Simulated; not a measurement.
## CuPd (Skaergaardite): equation of state with PBEsol

The system is CuPd (Skaergaardite).

```
CELL_PARAMETERS angstrom
2.98800 0.00000 0.00000
0.00000 2.98800 0.00000
0.00000 0.00000 2.98800
ATOMIC_POSITIONS crystal
Pd 0.50000 0.50000 0.50000
Cu 0.00000 0.00000 0.00000
```

| Property | Result |
| --- | --- |
| Program | unnamed code |
| Task | equation of state |
| Functional | PBEsol |
| Potentials or basis | built-in PAW |
| Cutoff | 420 eV |
| Density cutoff | 1680 eV |
| k mesh | 9 × 9 × 9 |
| Occupations | fermi-dirac, width 0.05 eV |
| Spin | no spin polarisation |

- Equilibrium volume: 12.99 Å³/atom
- Bulk modulus: 185 GPa
- Pressure derivative of the bulk modulus: 5.3

Energy against volume, from the lowest point:
| volume (Å³/atom) | energy (meV/atom) |
| --- | --- |
| 12.538 | 9.60 |
| 12.805 | 1.33 |
| 13.072 | 0.00 |
| 13.339 | 4.75 |
| 13.605 | 14.85 |
| 13.872 | 29.67 |
| 14.139 | 48.60 |

All runs of the series together: 25 s on 2 threads of Intel(R) Xeon(R) Processor @ 2.50GHz (Skylake/Cascade Lake) (shared host).
